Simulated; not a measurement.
# Cu2O (Cuprite) (Pn-3m): notebook

One crystal, Cu2O (Cuprite), is run at these levels: PBE; tasks: single point, equation of state.

Program: an electronic-structure code. These are calculated values, not measurements. Logs are shortened: lines on timing, memory, paths and dates and some standing lists are left out, and cuts for length are marked.

**Experimental background.**

From “Phonons, Nature of Bonding and Their Relation to Anomalous Thermal Expansion Behavior of M2O (M=Au, Ag, Cu)”, 2013, arxiv:1311.4701, for a bulk crystal of Cu2O: bulk modulus 112 GPa.

How close the calculation comes is told below.

## Step 1: The crystal as given

It takes space group Pn-3m (No. 224, cubic). The conventional cell has a = 4.260 Å, b = 4.260 Å, c = 4.260 Å, α = 90.00°, β = 90.00°, γ = 90.00°. Cu (site symmetry -3m) is surrounded by 2 O at 1.84 Å. Around O (site symmetry -43m) lie 4 Cu at 1.84 Å.

## Step 2: Single point, PBE, 12.11 Å³/atom (volume scaled by 0.94)

input.yaml reads:

```yaml
crystal:
  lattice:
    - [4.1730368231, 0.0, 0.0]
    - [0.0, 4.1730368231, 0.0]
    - [0.0, 0.0, 4.1730368231]
  atoms:
    - { symbol: Cu, position: [0.75, 0.25, 0.75] }
    - { symbol: Cu, position: [0.75, 0.75, 0.25] }
    - { symbol: Cu, position: [0.25, 0.75, 0.75] }
    - { symbol: Cu, position: [0.25, 0.25, 0.25] }
    - { symbol: O, position: [0.5, 0.5, 0.5] }
    - { symbol: O, position: [0.0, 0.0, 0.0] }
hamiltonian:
  xc: pbe
  pseudopotentials: { kind: nc, accuracy: standard }
kpoints:
  mp_grid: { grid: [6, 6, 6] }
scf:
  occupations: { method: fermi_dirac, width: 0.05 }
output:
  forces: true
  stress: true
  eigenvalues: true
```

Potentials or basis: PseudoDojo standard (PBE files).

Launch:

```
> dft run input.yaml --threads 2 --pin off --max-ram 5120MiB --backend cpu --events-out ev --progress --plain --runs-dir out
```

What it wrote:

```text
Warning: RAYON_NUM_THREADS=2 ignored (pool sized by the plan → 2); use --threads N
Engine: dft, x86_64-unknown-linux-gnu
Pseudopotentials: kind: nc
Pseudopotential: Cu, nc, valence charge 19, recommended cutoff 1251.723767 eV (normal), Cu.nc.paw (PseudoDojo's, or run here from an input of PseudoDojo's; its table is named by hamiltonian.pseudopotentials.accuracy)
Pseudopotential: O, nc, valence charge 6, recommended cutoff 1142.878222 eV (normal), O.nc.paw (PseudoDojo's, or run here from an input of PseudoDojo's; its table is named by hamiltonian.pseudopotentials.accuracy)
Functional definition: PBE
  parameter kappa = 0.804
  parameter beta = 0.06672455060314922
  exchange = pbe_x(kappa = kappa, mu = beta*pi^2/3)
  correlation = pbe_c(beta = beta)
Crystal: 6 atoms, lattice volume = 72.670 Å³
Basis set: ecut = 1251.723767 eV, 7153 PW (Γ), exchange–correlation on 100×100×100 points (8 copies of the dense FFT grid, shifted against one another)
Bands: 53, of which v1, the nominal top of the filled ones, is band 44 counted from 1 (43 counted from 0)
Symmetry: 48 space group operations
Space group: Pn-3m (ITA 224), of the structure as read, at distance tolerance 4.2e-5 Å
k-points: 20 of 216
Non-local potential: Cu, projectors of the file, l = 0: 2, l = 1: 2, l = 2: 2
Non-local potential: O, projectors of the file, l = 0: 2, l = 1: 2, l = 2: 1
Initial density: superposition of atomic densities (chi_scale 0.1, normalization cell, long waves kept (reshape's long-wave potential 0.00 eV rms))
Initial wavefunctions: pseudopotential atomic-orbital guess
Functional: x = pbe(κ = 0.804, μ = 0.2195149727645171), c = pbe(β = 0.06672455060314922)
SCF iter   1: F=—  HF=-21536.508379 eV  |F-HF|=—  |Δ(HF+E_count)|=         —  Δρ=9.47e-2  dr2=1.70e0  ethr=3.10e-3  ⟨swp⟩=6.5  Hψ=3863  notcnv=0  defer=1
preconditioner: auto → Resta (q_TF=auto, 2.817 Å⁻¹)  ε∞=11.1  [insulator: Δε(μ)=0.494 eV  Ē_g=10.234 eV  σ=0.050 eV  W_gap=0.98  n_scr=26 (ndim 8)  ℏωp=32.6 eV  f_vac=0.000  D(μ)=0.01/eV (n_scr^D=0)  ε∞_Penn≈11.1]
SCF iter   2: F=—  HF=-21536.115791 eV  |F-HF|=—  |Δ(HF+E_count)|=   3.93e-1  Δρ=4.20e-2  dr2=2.47e-1  ethr=1.93e-3  ⟨swp⟩=2.0  Hψ=1403  notcnv=0  defer=41
SCF iter   3: F=—  HF=-21536.060573 eV  |F-HF|=—  |Δ(HF+E_count)|=   5.52e-2  Δρ=9.19e-3  dr2=2.62e-2  ethr=2.81e-4  ⟨swp⟩=2.4  Hψ=1470  notcnv=0  defer=33
automatic band count: iteration 3 solves 52 bands in place of 53: the levels show a gap, and the empty bands left out lie too high to hold charge; the band table lists the bands solved (type scf.n_extra_bands for more)
SCF iter   4: F=—  HF=-21536.058563 eV  |F-HF|=—  |Δ(HF+E_count)|=   2.01e-3  Δρ=2.98e-3  dr2=3.35e-3  ethr=2.97e-5  ⟨swp⟩=2.6  Hψ=1676  notcnv=0  defer=33
SCF iter   5: F=—  HF=-21536.058761 eV  |F-HF|=—  |Δ(HF+E_count)|=   1.98e-4  Δρ=1.91e-3  dr2=1.69e-3  ethr=3.80e-6  ⟨swp⟩=2.0  Hψ=1518  notcnv=0  defer=33
SCF iter   6: F=—  HF=-21536.058595 eV  |F-HF|=—  |Δ(HF+E_count)|=   1.65e-4  Δρ=3.88e-4  dr2=4.74e-5  ethr=1.92e-6  ⟨swp⟩=2.0  Hψ=1622  notcnv=0  defer=33
SCF iter   7: F=—  HF=-21536.056890 eV  |F-HF|=—  |Δ(HF+E_count)|=   1.71e-3  Δρ=6.56e-5  dr2=1.89e-6  ethr=5.39e-8  ⟨swp⟩=2.5  Hψ=1826  notcnv=0  defer=32
SCF iter   8: F=—  HF=-21536.056890 eV  |F-HF|=—  |Δ(HF+E_count)|=   8.31e-7  Δρ=2.23e-5  dr2=1.71e-7  ethr=2.15e-9  ⟨swp⟩=2.5  Hψ=1770  notcnv=0  defer=32
SCF iter   9: F=-21536.056890 eV  HF=-21536.056890 eV  |F-HF|=3.97e-9  |Δ(HF+E_count)|=   3.45e-8  Δρ=3.25e-6  dr2=5.33e-9  ethr=1.14e-10  ⟨swp⟩=8.8  Hψ=4204  notcnv=0
SCF 1 converged in 9 iterations: F = -21536.056890 eV  dr2 = 5.33e-9
SCF converged after 9 iterations
Free energy (F): -21536.056890 eV
Harris-Foulkes:  -21536.056890 eV  (|F-HF|=3.97e-9)
Internal energy: -21536.056860 eV  (E = F + TS)
E sigma→0 (E₀):  -21536.056875 eV
Entropy (-TS):   -0.000030 eV (-0.005 meV/atom)
Fermi energy:    12.884610 eV
--- Per-component energies (eV) ---
  E_band       = -1718.325086
  E_kinetic    = 10107.865184
  E_local      = -20005.091745  (includes V_loc(G=0)·N_el)
  E_nonlocal   = -3791.131429
  E_hartree    = 7425.781924
  E_xc         = -2767.934788
  E_vxc        = -2881.525044  (∫ρ·V_xc dr)
  E_ewald      = -12505.546007
  E_smearing   = -0.000030  (= −TS)
  E_closure    = -0.000000  (closes the sum)
  Σ components = -21536.056890   (vs F -21536.056890, Δ=0.00e0)
--- Forces (eV/Å), atoms counted from 1 ---
  atom   1  Cu     0.00000000     0.00000000     0.00000000
  atom   2  Cu     0.00000000    -0.00000000    -0.00000000
  atom   3  Cu     0.00000000    -0.00000000     0.00000000
  atom   4  Cu     0.00000000    -0.00000000     0.00000000
  atom   5  O     -0.00000000    -0.00000000     0.00000000
  atom   6  O     -0.00000000    -0.00000000     0.00000000
  max |Σ_I F_I| component: 9.25e-18 eV/Å
--- Stress (GPa, compression-positive) ---
       12.232468      -0.000000       0.000000
       -0.000000      12.232468       0.000000
        0.000000       0.000000      12.232468
  P = ⅓ Tr σ = 12.2325 GPa (122.325 kbar)
--- Band table (eV; the first three rows and the last of 20) ---
  k-point 0: bands = ["-99.7383", "-99.7361", "-99.7361", "-99.7361", "-57.3808", "-57.3619", "-57.3619", "-57.3619", "-57.0766", "-57.0766", "-57.0664", "-57.0664", "-57.0664", "-57.0620", "-57.0620", "-57.0620", "-8.2265", "-7.3391", "4.6237", "4.6237", "4.6237", "7.1944", "7.2560", "7.2560", "7.2560", "9.2262", "9.2262", "9.3433", "9.3433", "9.3433", "10.3641", "10.3641", "10.4868", "10.4868", "10.4868", "10.6245", "10.6245", "10.6245", "10.9069", "10.9069", "10.9069", "12.5172", "12.5172", "12.5172", "13.1627", "13.4910", "13.4910", "20.7720", "20.7720", "20.7720", "21.9780", "21.9780"]
  k-point 1: bands = ["-99.7381", "-99.7362", "-99.7361", "-99.7361", "-57.3796", "-57.3632", "-57.3619", "-57.3619", "-57.0759", "-57.0756", "-57.0671", "-57.0662", "-57.0662", "-57.0630", "-57.0622", "-57.0622", "-8.1671", "-7.3982", "4.7041", "4.7338", "4.7338", "6.6335", "6.9715", "6.9715", "7.6670", "9.2795", "9.3411", "9.4061", "9.5667", "9.5667", "10.3454", "10.3861", "10.4197", "10.5133", "10.5205", "10.5205", "10.6901", "10.6901", "10.7462", "10.8738", "10.8738", "11.5159", "12.4397", "12.4397", "13.4039", "13.9779", "14.5697", "20.2647", "20.6087", "20.6261", "20.6261", "21.3814"]
  k-point 2: bands = ["-99.7377", "-99.7366", "-99.7361", "-99.7361", "-57.3761", "-57.3667", "-57.3619", "-57.3619", "-57.0741", "-57.0730", "-57.0690", "-57.0657", "-57.0657", "-57.0657", "-57.0628", "-57.0628", "-8.0047", "-7.5603", "4.9518", "5.0300", "5.0300", "5.9632", "6.4148", "6.4148", "8.1393", "9.2161", "9.4434", "9.7222", "9.9451", "9.9451", "10.1173", "10.2203", "10.2999", "10.4469", "10.4642", "10.4642", "10.6009", "10.6249", "10.7882", "10.7882", "10.9982", "10.9982", "12.2317", "12.2317", "14.0591", "15.1410", "15.3030", "18.5645", "20.3407", "20.3407", "20.4135", "20.5912"]
  k-point 19: bands = ["-99.7368", "-99.7366", "-99.7366", "-99.7366", "-57.3816", "-57.3618", "-57.3618", "-57.3618", "-57.0756", "-57.0756", "-57.0756", "-57.0625", "-57.0625", "-57.0622", "-57.0622", "-57.0622", "-8.0187", "-7.4305", "4.7404", "4.7404", "4.7404", "6.2993", "6.2993", "6.2993", "8.9690", "8.9690", "8.9690", "9.7577", "9.7577", "10.0779", "10.0779", "10.0779", "10.4189", "10.4189", "10.4189", "10.6435", "10.6435", "10.6435", "10.8487", "10.8487", "11.4423", "11.9249", "11.9249", "11.9249", "14.8067", "14.8067", "14.8067", "17.5734", "17.5734", "17.5734", "19.7124", "20.8146"]
```

Wall time 6 s (2 threads of INTEL XEON PLATINUM 8581C at 2.10GHz (Emerald Rapids), shared host); peak memory 0.68 GiB.

Results:

* Free energy: -21536.0569 eV
* Pressure: 12.2 GPa
* Band gap on the k mesh: 0.65 eV, direct

## Step 3: Single point, PBE, 12.37 Å³/atom (volume scaled by 0.96)

input.yaml: that of step 2 with these lines changed.

```diff
@@ -2,5 +2,5 @@
   lattice:
-    - [4.1730368231, 0.0, 0.0]
-    - [0.0, 4.1730368231, 0.0]
-    - [0.0, 0.0, 4.1730368231]
+    - [4.2024253747, 0.0, 0.0]
+    - [0.0, 4.2024253747, 0.0]
+    - [0.0, 0.0, 4.2024253747]
   atoms:
@@ -23 +23,5 @@
   eigenvalues: true
+  write_density: true
+  write_potential: true
+  elf: true
+  volumetric_format: npy
```

Potentials or basis: PseudoDojo standard (PBE files).

Launch:

```
> dft run input.yaml --threads 2 --pin off --max-ram 5120MiB --backend cpu --events-out ev --progress --plain --runs-dir out
```

Run time: 8 s. Hardware: 2 threads of INTEL XEON PLATINUM 8581C at 2.10GHz (Emerald Rapids), shared host; peak memory 0.69 GiB.

Results (log left out):

- Free energy: -21536.1584 eV
- Pressure: 8.9 GPa
- Band gap on the k mesh: 0.59 eV, direct

## Step 4: Single point, PBE, 12.63 Å³/atom (volume scaled by 0.98)

input.yaml: that of step 3 with these lines changed.

```diff
@@ -2,5 +2,5 @@
   lattice:
-    - [4.2024253747, 0.0, 0.0]
-    - [0.0, 4.2024253747, 0.0]
-    - [0.0, 0.0, 4.2024253747]
+    - [4.2314085345, 0.0, 0.0]
+    - [0.0, 4.2314085345, 0.0]
+    - [0.0, 0.0, 4.2314085345]
   atoms:
@@ -23,5 +23 @@
   eigenvalues: true
-  write_density: true
-  write_potential: true
-  elf: true
-  volumetric_format: npy
```

Launch:

```
> dft run input.yaml --threads 2 --pin off --max-ram 5120MiB --backend cpu --events-out ev --progress --plain --runs-dir out
```

Wall time 5.9 s (2 threads of INTEL XEON PLATINUM 8581C at 2.10GHz (Emerald Rapids), shared host); peak memory 0.7 GiB.

It converged, with:

* Free energy: -21536.2290 eV
* Pressure: 5.8 GPa
* Band gap on the k mesh: 0.54 eV, direct

## Step 5: Single point, PBE, 12.88 Å³/atom

input.yaml: that of step 4 with these lines changed.

```diff
@@ -2,5 +2,5 @@
   lattice:
-    - [4.2314085345, 0.0, 0.0]
-    - [0.0, 4.2314085345, 0.0]
-    - [0.0, 0.0, 4.2314085345]
+    - [4.26, 0.0, 0.0]
+    - [0.0, 4.26, 0.0]
+    - [0.0, 0.0, 4.26]
   atoms:
```

Launch:

```
> dft run input.yaml --threads 2 --pin off --max-ram 5120MiB --backend cpu --events-out ev --progress --plain --runs-dir out
```

It took 6 s on 2 threads of INTEL XEON PLATINUM 8581C at 2.10GHz (Emerald Rapids), shared host; peak memory 0.7 GiB.

It converged, with:

- Free energy: -21536.2722 eV
- Pressure: 3.2 GPa
- Band gap on the k mesh: 0.50 eV, direct

## Step 6: Single point, PBE, 13.14 Å³/atom (volume scaled by 1.02)

input.yaml: that of step 5 with these lines changed.

```diff
@@ -2,5 +2,5 @@
   lattice:
-    - [4.26, 0.0, 0.0]
-    - [0.0, 4.26, 0.0]
-    - [0.0, 0.0, 4.26]
+    - [4.2882127427, 0.0, 0.0]
+    - [0.0, 4.2882127427, 0.0]
+    - [0.0, 0.0, 4.2882127427]
   atoms:
@@ -23 +23,5 @@
   eigenvalues: true
+  write_density: true
+  write_potential: true
+  elf: true
+  volumetric_format: npy
```

Potentials or basis: PseudoDojo standard (PBE files).

Launch:

```
> dft run input.yaml --threads 2 --pin off --max-ram 5120MiB --backend cpu --events-out ev --progress --plain --runs-dir out
```

It took 8.2 s on 2 threads of INTEL XEON PLATINUM 8581C at 2.10GHz (Emerald Rapids), shared host; peak memory 0.7 GiB.

The run converged. Its results:

| Property | Result |
| --- | --- |
| Free energy | -21536.2908 eV |
| Pressure | 0.7 GPa |
| Band gap on the k mesh | 0.45 eV, direct |

## Step 7: Single point, PBE, 13.40 Å³/atom (volume scaled by 1.04)

input.yaml: that of step 6 with these lines changed.

```diff
@@ -2,5 +2,5 @@
   lattice:
-    - [4.2882127427, 0.0, 0.0]
-    - [0.0, 4.2882127427, 0.0]
-    - [0.0, 0.0, 4.2882127427]
+    - [4.3160590603, 0.0, 0.0]
+    - [0.0, 4.3160590603, 0.0]
+    - [0.0, 0.0, 4.3160590603]
   atoms:
@@ -23,5 +23 @@
   eigenvalues: true
-  write_density: true
-  write_potential: true
-  elf: true
-  volumetric_format: npy
```

Launch:

```
> dft run input.yaml --threads 2 --pin off --max-ram 5120MiB --backend cpu --events-out ev --progress --plain --runs-dir out
```

It took 6.3 s on 2 threads of INTEL XEON PLATINUM 8581C at 2.10GHz (Emerald Rapids), shared host; peak memory 0.7 GiB.

Results (log left out):

```yaml
Free_energy: -21536.2874 eV
Pressure: -1.4 GPa
Band_gap_on_the_k_mesh: 0.41 eV, direct
```

## Step 8: Single point, PBE, 13.66 Å³/atom (volume scaled by 1.06)

input.yaml: that of step 7 with these lines changed.

```diff
@@ -2,5 +2,5 @@
   lattice:
-    - [4.3160590603, 0.0, 0.0]
-    - [0.0, 4.3160590603, 0.0]
-    - [0.0, 0.0, 4.3160590603]
+    - [4.3435506235, 0.0, 0.0]
+    - [0.0, 4.3435506235, 0.0]
+    - [0.0, 0.0, 4.3435506235]
   atoms:
@@ -23 +23,5 @@
   eigenvalues: true
+  write_density: true
+  write_potential: true
+  elf: true
+  volumetric_format: npy
```

Launch:

```
> dft run input.yaml --threads 2 --pin off --max-ram 5120MiB --backend cpu --events-out ev --progress --plain --runs-dir out
```

Run time: 8.7 s. Hardware: 2 threads of INTEL XEON PLATINUM 8581C at 2.10GHz (Emerald Rapids), shared host; peak memory 0.73 GiB.

Results (log left out):

| Quantity | Value |
| --- | --- |
| Free energy | -21536.2644 eV |
| Pressure | -3.3 GPa |
| Band gap on the k mesh | 0.37 eV, direct |

## Step 9: Equation of state, PBE

Potentials or basis: PseudoDojo standard.

No new run: the results of the series are fitted here.

What came out:

| Quantity | Value |
| --- | --- |
| Equilibrium volume | 13.23 Å³/atom |
| Bulk modulus | 112 GPa |
| Pressure derivative of the bulk modulus | 4.8 |

Energy against volume, from the lowest point:
| volume (Å³/atom) | energy (meV/atom) |
| --- | --- |
| 12.112 | 38.98 |
| 12.369 | 22.07 |
| 12.627 | 10.29 |
| 12.885 | 3.10 |
| 13.142 | 0.00 |
| 13.400 | 0.56 |
| 13.658 | 4.39 |

Caveat: the run has no spin polarisation.

## Step 10: How close it comes

Step 9. A measured bulk modulus of Cu2O is 112 GPa (quoted in “Phonons, Nature of Bonding and Their Relation to Anomalous Thermal Expansion Behavior of M2O (M=Au, Ag, Cu)”, 2013, arxiv:1311.4701); the calculated 112 GPa misses it by +0.3 %. The fit is for a static lattice scaled at fixed shape and fixed fractional positions.
